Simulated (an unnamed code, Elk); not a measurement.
# Core levels of Zr

```yaml
crystal:
  lattice:
    - [3.23200, 0.00000, 0.00000]
    - [-1.61600, 2.79899, 0.00000]
    - [0.00000, 0.00000, 5.14700]
  atoms:
    - { symbol: Zr, position: [0.33333, 0.66667, 0.25000] }
    - { symbol: Zr, position: [0.66667, 0.33333, 0.75000] }
```

Atoms are numbered in the order listed.

The cell is COD entry 9008523, as deposited and not checked against the literature; nothing was relaxed.

These are results of Elk 11.2.3 with local patches, DFT, PBE, all-electron APW+lo, Dirac cores, scalar-relativistic bands, not measurements.

The runs use a Γ-centred 10×10×6 k mesh, Fermi–Dirac smearing of 0.0816 eV, R·Kmax = 8 on the mean sphere radius, lmax = 10, no spin polarisation; the unnamed code's LAPW agrees with Elk's plain run of this crystal in finding no gap (where the two part, Elk's levels and gaps are left out).

Levels are Kohn–Sham eigenvalues in eV below the Fermi level. Cores are solved by the Dirac equation on point nuclei, without Breit or QED terms; the bands are scalar-relativistic. These are initial-state values: measured binding energies are usually larger (except deep s levels of the heaviest atoms), while splittings and shifts carry over better.

(1) List the core levels of Zr1.

(2) What are the spin–orbit splittings of the core shells of Zr1?

Shifts from these values (positive: deeper below the Fermi level) under changes of the run:

| change | Zr1 1s (eV) | Zr1 3d5/2 (eV) |
| --- | --- | --- |
| functional AM05 | ? | +0.05 |
| functional revPBE | ? | 0.00 |
| volume scaled by 0.95 | -0.17 | -0.17 |
| volume scaled by 1.05 | +0.17 | +0.16 |
| volume scaled by 0.94 | -0.20 | -0.20 |
| volume scaled by 0.98 | -0.07 | -0.07 |
| volume scaled by 1.01 | +0.03 | +0.03 |
| volume scaled by 1.04 | +0.13 | +0.13 |
| volume scaled by 0.96 | -0.14 | -0.13 |
| volume scaled by 0.99 | -0.03 | -0.03 |
| volume scaled by 1.02 | +0.07 | +0.07 |
| volume scaled by 1.06 | +0.20 | +0.19 |

(3) What belongs in the row "functional AM05", column "Zr1 1s (eV)"?

(4) Fill in "Zr1 1s (eV)" for the row "functional revPBE".

## Answers

(1) 1s 17811.6, 2s 2462.5, 2p1/2 2253.6, 2p3/2 2167.8, 3s 398.70, 3p1/2 320.95, 3p3/2 307.28, 3d3/2 170.25, 3d5/2 167.75.

(2) 2p 85.8 eV, 3p 13.7 eV, 3d 2.5 eV.

(3) -24.18.

(4) +0.95.

Wall times with 2 atoms in the input: unnamed code, 19 s. They ran on one thread of various Arm Neoverse and Intel Xeon processors (where recorded). Some hosts were shared, so the times are rough. The unnamed code was a development build.
